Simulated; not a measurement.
The system is TlFe2S2.

```xyz
5
Lattice="-1.8130 1.8130 7.2645 1.8130 -1.8130 7.2645 1.8130 1.8130 -7.2645" Properties=species:S:1:pos:R:3 pbc="T T T"
Tl    0.0000    0.0000    0.0000
Fe    1.8130    0.0000    3.6322
Fe    0.0000    1.8130    3.6322
S     0.0000    0.0000    5.1246
S     0.0000    0.0000    9.4043
```

The cell comes from a database or a generator and needn't be the stable form of this composition.

Base run:

```yaml
Program: an electronic-structure code
Functional: PBE
Potentials_or_basis: built-in PAW
Cutoff: "420 eV (not typed: the program's choice for these potentials)"
k_mesh: 10 × 10 × 10
Occupations: fermi-dirac, width 0.05 eV
Spin: no spin polarisation
```

Its results: band gap on the k mesh none (metal or under the smearing width); pressure -9.4 GPa; largest force 3.035 eV/Å.

Problem. The run is repeated on the same cell with these changes: spin from no spin polarisation to collinear spin, antiferromagnetic start. What comes out?

Solution. Band gap on the k mesh none (metal or under the smearing width); pressure -3.8 GPa; net moment 0.00 μB per cell; site moments Tl +0.00; Fe +2.04, -2.04; S -0.00 μB; largest force 1.700 eV/Å.

Caveats: forces of over 1 eV/Å show positions far from the minimum, so gaps and moduli don't describe the material at rest.

Time and hardware: of two timed runs behind this (PBE single point; inputs of 5 atoms), the shorter took 6 s of wall time and the longer 39 s, on 2 threads of Intel Xeon Platinum 8375C (Ice Lake). Launch command: `dft run input.yaml --threads 2 --pin off --max-ram 5632MiB --backend cpu --events-out ev --progress --plain --runs-dir out`. The hosts were shared, and the program was a development build.
